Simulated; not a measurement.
Runs of the program on Br. The structure is orthorhombic, space group Cmce (No. 64). The conventional cell has a = 6.726 Å, b = 4.645 Å, c = 8.702 Å, α = 90.00°, β = 90.00°, γ = 90.00°. Br (site symmetry m) has 1 Br at 2.29 Å as nearest neighbours.

```tsv
level	cell	target pressure (GPa)	gap on the mesh (eV)	pressure (GPa)	relaxed volume (Å³/atom)
PBE	relaxed	-	1.37	0.0	40.19
PBE	relaxed to 2 GPa	2	(a)	2.0	-
PBE+D3(BJ)-ATM	relaxed	-	1.34	0.0	31.37
PBE	relaxed to 5 GPa	5	(b)	5.0	-
PBE	relaxed to 10 GPa	10	1.05	10.0	-
PBE+D3(BJ)	relaxed	-	1.33	0.0	31.05
PBE	relaxed to 20 GPa	20	0.77	20.0	-
PBE	relaxed	0	1.37	0.0	40.19
PBE+D4	relaxed	-	1.33	0.0	(c)
PBE	relaxed to 30 GPa	30	0.52	30.0	-
```

Alike in all rows: task relaxation of cell and atoms; potentials or basis built-in PAW; no spin polarisation; k mesh 7 × 7 × 3; cutoff (eV) 420; smearing fermi-dirac 0.05 eV.

Problem. Fill in the values left out.

Solution. (a) 1.30; (b) 1.19; (c) 30.79.

Caveats: odd divisions of the mesh miss points on the zone boundary, where band edges often lie, so the gap on the mesh can be too wide; the plane-wave basis is chosen anew once the cell has moved, so the energies of steps on either side of that aren't comparable; the volume moved by over 15 % (some runs).

A k mesh can miss the band edges, and the runs leave out spin-orbit coupling on Br.

Timing: 10 timed runs behind this (inputs of 4 atoms) took 24 to 54 s of wall time each (median 28 s), on 2 threads of Arm Neoverse V1. For example: PBE+D3(BJ) cell relaxation, 25 s; PBE+D4 cell relaxation, 28 s; PBE cell relaxation (7 runs), 25 to 54 s each. This isn't a like-for-like benchmark. The hosts were shared, and the program was a development build.
